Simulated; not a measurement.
**CsAlF4: field gradients at two levels of theory**

Cell: an entry of the Crystallography Open Database (COD) whose atoms were relaxed with PBE, the cell held.

Space group P-62m (No. 189); a = 9.5000, c = 3.7130 Å, γ = 120.00°.

```csv
site,Wyckoff,site symmetry,x,y,z
Cs,3g,m2m,0.5685,0.0000,0.5000
Al,3f,m2m,0.2190,0.0000,0.0000
F7,6j,m..,0.4245,0.1585,0.0000
F13,3g,m2m,0.2104,0.0000,0.5000
F16,3f,m2m,0.8439,0.0000,0.0000
```

One atom of each set is listed.

First run. Level of theory: DFT, PBE, plane waves and PAW, scalar-relativistic, 420 eV cutoff, Γ-centred 3×3×7 k-points, Fermi–Dirac smearing 0.02 eV.

| site | V_zz (10²¹ V/m²) | η |
| --- | --- | --- |
| Cs | 4.50 | 0.94 |
| Al | 1.61 | 0.28 |
| F7 | 6.28 | 0.07 |
| F13 | 12.11 | 0.02 |
| F16 | 11.01 | 0.15 |

Second run. The same atoms and settings, except that the functional is r2SCAN and the cutoff is 500 eV.

Problem. What does the second run give?

Solution. 

```csv
site,V_zz,η,change of V_zz
Cs,3.95,0.99,-0.55
Al,1.58,0.28,-0.03
F7,6.27,0.05,-0.01
F13,11.95,0.02,-0.16
F16,10.90,0.14,-0.11
```

The largest change of V_zz is on Cs, from 4.50 to 3.95. In per cent, |V_zz| changes by -12 on Cs, -2 on Al, -1 to 0 on F (all sites that start above 0.5).

Without spin–orbit coupling (the program notes it for Cs) the gradients can shift by some per cent, and by up to a factor of two, as the program warns.
For the second run: The largest force is 0.4 eV/Å, so the atoms aren't at the calculated equilibrium and relaxing them would move these values. With these PAW files V_zz is typically within 2 to 3 % of all-electron values, but misses above 10 % occur on Al.

Timing: of two timed runs behind this (inputs of 18 atoms), the shorter needed 59 s of wall time and the longer 1.9 min, on one thread of Intel Xeon Platinum 8488C (Sapphire Rapids). Launch command: `dft run input.yaml --threads 1 --pin off --max-ram 3072MiB --backend cpu --events-out ev --progress --plain --runs-dir out`. The hosts were shared, so the times are rough. The program was a development build.
